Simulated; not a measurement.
Starting structure, Br put at a hollow As-Al site (AlAs, F-43m (No. 216), (1 1 1) face):

```yaml
crystal:
  lattice:
    - [8.01039, 0.00000, 0.00000]
    - [-4.00519, 6.93720, 0.00000]
    - [0.00000, 0.00000, 26.35801]
  atoms:
    - { symbol: As, position: [0.50000, 0.00000, 0.32248] }
    - { symbol: As, position: [0.50000, 0.50000, 0.32248] }
    - { symbol: As, position: [0.00000, 0.00000, 0.32248] }
    - { symbol: As, position: [0.00000, 0.50000, 0.32248] }
    - { symbol: Al, position: [0.16667, 0.83333, 0.35350] }
    - { symbol: Al, position: [0.16667, 0.33333, 0.35350] }
    - { symbol: Al, position: [0.66667, 0.83333, 0.35350] }
    - { symbol: Al, position: [0.66667, 0.33333, 0.35350] }
    - { symbol: As, position: [0.66667, 0.83333, 0.44655] }
    - { symbol: As, position: [0.66667, 0.33333, 0.44655] }
    - { symbol: As, position: [0.16667, 0.83333, 0.44655] }
    - { symbol: As, position: [0.16667, 0.33333, 0.44655] }
    - { symbol: Al, position: [0.33333, 0.66667, 0.47464] }
    - { symbol: Al, position: [0.33333, 0.16667, 0.47464] }
    - { symbol: Al, position: [0.83333, 0.66667, 0.47464] }
    - { symbol: Al, position: [0.83333, 0.16667, 0.47464] }
    - { symbol: As, position: [0.83333, 0.66667, 0.57216] }
    - { symbol: As, position: [0.83333, 0.16667, 0.57216] }
    - { symbol: As, position: [0.33333, 0.66667, 0.57216] }
    - { symbol: As, position: [0.33333, 0.16667, 0.57216] }
    - { symbol: Al, position: [0.50000, 0.50000, 0.59875] }
    - { symbol: Al, position: [0.50000, 0.00000, 0.59875] }
    - { symbol: Al, position: [0.00000, 0.50000, 0.59875] }
    - { symbol: Al, position: [0.00000, 0.00000, 0.59875] }
    - { symbol: Br, position: [0.16667, 0.33333, 0.62455] }
```

The calculation used an electronic-structure code, DFT PBE+D3(BJ), scalar-relativistic, plane waves, PAW. Cutoff 420 eV; k points 6×6×1 on the computed 25-atom cell (Γ-centred); Gaussian smearing, width 0.05 eV; collinear spin. A dipole correction removes the field between periodic images along c.

Atoms 1, 2, 3, 4, 5, 6, 7, 8, 9, 10, 11, 12 (counted from 1) are held. The cell is fixed. Force threshold 0.03 eV/Å.

```
step E − E_final (eV) largest force (eV/Å)
   1             4.052                 5.809
   2             2.594                 4.501
   3             1.656                 3.461
   4             0.959                 2.485
   5             0.456                 1.532
   6             0.171                 1.004
   7             0.025                 0.218
   8             0.024                 0.231
   9             0.000                 0.031
  10             0.000                 0.004
```

(1) What is the final structure?

The end is the local minimum or symmetric point that this start leads to. The slab is only 7.4 Å thick, so the energy isn't converged with thickness.

## Answers

(1)
```
CELL_PARAMETERS angstrom
8.01039 0.00000 0.00000
-4.00519 6.93720 0.00000
0.00000 0.00000 26.35801
ATOMIC_POSITIONS crystal
As 0.50000 0.00000 0.32248
As 0.50000 0.50000 0.32248
As 0.00000 0.00000 0.32248
As 0.00000 0.50000 0.32248
Al 0.16667 0.83333 0.35350
Al 0.16667 0.33333 0.35350
Al 0.66667 0.83333 0.35350
Al 0.66667 0.33333 0.35350
As 0.66667 0.83333 0.44655
As 0.66667 0.33333 0.44655
As 0.16667 0.83333 0.44655
As 0.16667 0.33333 0.44655
Al 0.33448 0.66896 0.47377
Al 0.33448 0.16552 0.47377
Al 0.83333 0.66667 0.48073
Al 0.83104 0.16552 0.47377
As 0.83333 0.66667 0.58628
As 0.81849 0.15925 0.56837
As 0.34075 0.68151 0.56837
As 0.34075 0.15925 0.56837
Al 0.47557 0.48778 0.59758
Al 0.50000 0.00000 0.60931
Al 0.01222 0.48778 0.59758
Al 0.01222 0.02443 0.59758
Br 0.16667 0.33333 0.67080
```

Cost: 1 run of about 40 core-minutes, on AMD EPYC 9R45 (Zen 5) (shared hosts).